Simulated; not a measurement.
**LDA, PBE, PBEsol and r²SCAN on CeS**

```yaml
crystal:
  lattice:
    - [0.00000, 2.84161, 2.84161]
    - [2.84161, 0.00000, 2.84161]
    - [2.84161, 2.84161, 0.00000]
  atoms:
    - { symbol: Ce, position: [0.00000, 0.00000, 0.00000] }
    - { symbol: S, position: [0.50000, 0.50000, 0.50000] }
```

Atom numbers follow the list: Ce1, S2.

The conventional cell has a = 5.683 Å, b = 5.683 Å, c = 5.683 Å, α = 90.00°, β = 90.00°, γ = 90.00°. Ce (atom 1) is surrounded by 6 S at 2.84 Å. S (atom 2) has 6 Ce at 2.84 Å as nearest neighbours.

Structure from Materials Project entry mp-1096 (possibly hypothetical), not relaxed further.

Where the f shell is localised, expect the real compound to differ from this run without U.

Spin–orbit coupling is left out, though it moves levels of the heavy atoms by tenths of an eV or more.

One fixed cell is solved with several functionals by full-potential LAPW, scalar-relativistically. A positive pressure means that the functional wants a larger cell.

Settings: a Γ-centred 10×10×10 k mesh, Fermi–Dirac smearing of 0.03 eV, basis error target 0.25 meV/atom, no spin polarisation.

```json
{"setting": "PBE", "P (GPa)": "0.18", "lowest level at Γ above −25 eV, from the valence-band top or, without a gap, the Fermi level (eV)": "-17.41"}
{"setting": "LDA", "P (GPa)": "?", "lowest level at Γ above −25 eV, from the valence-band top or, without a gap, the Fermi level (eV)": "-17.29"}
{"setting": "PBEsol", "P (GPa)": "-3.82", "lowest level at Γ above −25 eV, from the valence-band top or, without a gap, the Fermi level (eV)": "-17.34"}
{"setting": "r²SCAN", "P (GPa)": "?", "lowest level at Γ above −25 eV, from the valence-band top or, without a gap, the Fermi level (eV)": "-18.41"}
```

Question: What belongs in the row "LDA", column "P (GPa)"?

Answer: -5.56.

Question: What belongs in the row "r²SCAN", column "P (GPa)"?

Answer: 0.12.

Time and hardware: 4 timed runs behind this (inputs of 2 atoms) took 18 to 62 s of wall time each, on one thread (processor not recorded). Launch command: `dft run input.yaml --threads 1 --pin off --max-ram 3072MiB --backend cpu --events-out ev --progress --plain --runs-dir out`. The program was a development build.
